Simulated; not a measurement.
**BAs with yttrium replacing B, one structure, two calculations**

Cell: a supercell of BAs (zinc blende type, F-43m) built from an entry of the Crystallography Open Database (COD), with the ions relaxed around the defect (PBE).

```cif
data_YB26As27
_symmetry_space_group_name_H-M 'F-43m'
_symmetry_Int_Tables_number 216
_cell_length_a 14.3310
_cell_length_b 14.3310
_cell_length_c 14.3310
_cell_angle_alpha 90.000
_cell_angle_beta 90.000
_cell_angle_gamma 90.000
loop_
_atom_site_label
_atom_site_type_symbol
_atom_site_symmetry_multiplicity
_atom_site_Wyckoff_symbol
_atom_site_fract_x
_atom_site_fract_y
_atom_site_fract_z
Y Y 4 a 0.0000 0.0000 0.0000
B2 B 48 h 0.1692 0.0011 0.1692
B5 B 16 e 0.3335 0.8335 0.1665
B9 B 16 e 0.6666 0.6666 0.3334
B15 B 24 f 0.5000 0.6665 0.5000
As28 As 16 e 0.1014 0.8986 0.1014
As29 As 24 g 0.2500 0.9184 0.2500
As33 As 48 h 0.5832 0.7498 0.4168
As41 As 16 e 0.4167 0.5833 0.4167
As54 As 4 c 0.7500 0.2500 0.7500
```

One atom of each set is listed; the run and its k-mesh use a cell of 54 atoms with edges of 10.13, 10.13, 10.13 Å.

First run. All values are calculated (DFT, PBE, plane waves and PAW, scalar-relativistic, 420 eV cutoff, Γ-centred 2×2×2 k-points, Fermi–Dirac smearing 0.01 eV), not measured.

| site | V_zz (10²¹ V/m²) | η |
| --- | --- | --- |
| Y | 0.00 | – |
| B2 | -0.31 | 0.81 |
| B5 | -0.050 | 0.00 |
| B15 | -0.027 | 0.04 |
| As28 | -24.4 | 0.00 |
| As29 | 2.13 | 0.24 |
| As33 | -0.78 | 0.69 |
| As41 | -0.70 | 0.00 |

Second run. The same atoms and settings, except that the functional is r2SCAN and the cutoff is 500 eV.

(1) What does the second run give?

## Answers

(1) 

| site | V_zz | η | change of V_zz |
| --- | --- | --- | --- |
| Y | 0.00 | – | 0.00 |
| B2 | -0.32 | 0.74 | -0.01 |
| B5 | -0.047 | 0.00 | 0.00 |
| B15 | -0.027 | 0.02 | 0.00 |
| As28 | -26.0 | 0.00 | -1.56 |
| As29 | 2.11 | 0.28 | -0.02 |
| As33 | -0.78 | 0.70 | 0.00 |
| As41 | -0.73 | 0.00 | -0.03 |

The largest change of V_zz is on As28, from -24.4 to -26.0. In per cent, |V_zz| changes by -1 to +6 on As (all sites that start above 0.5). Other sites with |V_zz| of 0.02 or less aren't listed.

The defect repeats with the cell of 54 atoms, so it feels its images: sites between two images don't show the values beside a lone defect, and zeros or small values of η there can come from the images' arrangement. The relaxation keeps the site symmetry -43m of the start, so the impurity can't leave its site; a start off the site could end lower.
For the first run: With a gap of 0.9 eV on this mesh, small gradients can still move by 0.1 × 10²¹ V/m² or more as the k-mesh gets denser. The cell keeps the host's lattice, where the PBE pressure is 9 GPa.
For the second run: The cell keeps the host's lattice, where the r2SCAN pressure is 7 GPa.

Timing: of two timed runs behind this (inputs of 54 atoms), the shorter took 63 s of wall time and the longer 1.8 min, on 4 threads of Arm Neoverse V1. Launch command: `dft run input.yaml --threads 4 --pin off --max-ram 8192MiB --backend cpu --events-out ev --progress --plain --runs-dir out`. The machines were shared, and the program was a development build.
